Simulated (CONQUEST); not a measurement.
## InP under changes of volume

One of the cells (25.167 Å³/atom); the others are scaled copies at fixed shape and fractional positions:

```xyz
4
Lattice="4.1444 0.0000 0.0000 0.0000 4.1444 0.0000 0.0000 0.0000 5.8610" Properties=species:S:1:pos:R:3 pbc="T T T"
In    0.0000    0.0000    0.0000
In    2.0722    2.0722    2.9305
P     0.0000    2.0722    1.4652
P     2.0722    0.0000    4.3957
```

| Quantity | Value |
| --- | --- |
| Program | CONQUEST 1.3 |
| Functional | PBEsol |
| Potentials or basis | PseudoDojo NC PBEsol, DZP, grid of 40 × 40 × 60 points |
| k mesh | 7 × 7 × 5 |
| Occupations | fermi-dirac, width 0.05 eV |
| Spin | no spin polarisation |

| volume (Å³/atom) | energy over the lowest point (meV/atom) | pressure (GPa) | gap on the mesh (eV) |
| --- | --- | --- | --- |
| 23.657 | 36.25 | 6.4 | 1.04 |
| 24.160 | ? | ? | ? |
| 24.663 | 7.90 | 2.8 | 0.78 |
| 25.167 | 1.63 | 1.2 | 0.66 |
| 25.670 | 0.00 | -0.2 | 0.55 |
| 26.173 | 2.56 | -1.5 | 0.43 |
| 26.677 | 8.89 | -2.5 | 0.32 |

Q: What does the run at 24.160 Å³/atom give?

A: Energy over the lowest point 19.23 meV/atom; pressure 4.5 GPa; gap on the mesh 0.91 eV.

Worked out: A Birch-Murnaghan fit of order 3 (a polynomial in V^(-2/3)) to the other rows has its minimum at 25.61 Å³/atom with B0 = V·E''(V) = 69 GPa and B' = 4.1. It gives 19.25 meV/atom at 24.160 Å³/atom, against the run's 19.23, and -dE/dV = 4.5 GPa, against 4.5. A straight line through the other rows of the gap, of slope -5.97 eV per unit of ln V, gives 0.91 eV, against the run's 0.91.

Energies are extrapolated to zero smearing.

Caveats: spin-orbit coupling is left out, which moves the levels of the heavy elements; an odd mesh through Γ misses points on the zone boundary, where band edges often lie; the basis of atomic orbitals isn't converged, which shifts pressures, moduli and gaps; the run breaks the cell's symmetry a little (some runs).

Run times: 7 timed runs behind this (PBEsol equation of state) needed 46 to 54 s of wall time each (median 49 s), on one thread of Intel Xeon Platinum 8488C (Sapphire Rapids). Launch command: `Conquest`. The hosts were shared, so the times are rough.
